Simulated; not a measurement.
## How far is PAW off for CsCl?

```
CELL_PARAMETERS angstrom
0.00000 3.51000 3.51000
3.51000 0.00000 3.51000
3.51000 3.51000 0.00000
ATOMIC_POSITIONS crystal
Cs 0.00000 0.00000 0.00000
Cl 0.50000 0.50000 0.50000
```

Atom numbers follow the list: Cs1, Cl2.

The conventional cell has a = 7.020 Å, b = 7.020 Å, c = 7.020 Å, α = 90.00°, β = 90.00°, γ = 90.00°. Cs (atom 1) is surrounded by 6 Cl at 3.51 Å. Cl (atom 2) is surrounded by 6 Cs at 3.51 Å.

The cell is COD entry 9008620, as deposited and not checked against the literature; nothing was relaxed.

No spin–orbit coupling, which matters for the heavy atoms here.

Methods: DFT, LDA, PAW with the program's default frozen-core files, scalar-relativistic; DFT, LDA, all-electron LAPW, scalar-relativistic.

For PAW: a Γ-centred 6×6×6 k mesh, Fermi–Dirac smearing of 0.02 eV, cutoff 420 eV, no spin polarisation; the PAW files were made with PBE, and the program remakes their frozen cores for this functional. LAPW targets a basis error of 0.5 meV/atom. The runs share mesh, smearing and spin set-up. Plane-wave (PAW) pressures include the program's estimate of the Pulay term.

Stress and pressure are positive in compression.

Levels count from the top of the valence band.

PAW results:

| quantity | PAW |
| --- | --- |
| pressure (GPa) | -1.73 |
| band gap (eV) | 4.475 |
| highest filled level at Γ (eV) | -0.019 |
| lowest empty level at Γ (eV) | 4.475 |
| highest filled level at K (eV) | -0.033 |
| lowest empty level at K (eV) | 5.909 |
| highest filled level at L (eV) | -0.371 |
| lowest empty level at L (eV) | 6.646 |

(1) What does all-electron LAPW give for the same quantities?

Answers

(1) 
```csv
quantity,LAPW
pressure (GPa),-1.73
band gap (eV),4.476
highest filled level at Γ (eV),-0.019
lowest empty level at Γ (eV),4.476
highest filled level at K (eV),-0.033
lowest empty level at K (eV),5.909
highest filled level at L (eV),-0.372
lowest empty level at L (eV),6.646
```

Time and hardware: of two timed runs behind this (inputs of 2 atoms), the shorter took 11 s of wall time and the longer 12 s, on one thread of Arm Neoverse V1. Launch command: `dft run input.yaml --threads 1 --pin off --max-ram 3072MiB --backend cpu --events-out ev --progress --plain --runs-dir out`. The hosts were shared with other jobs. The program was a development build.
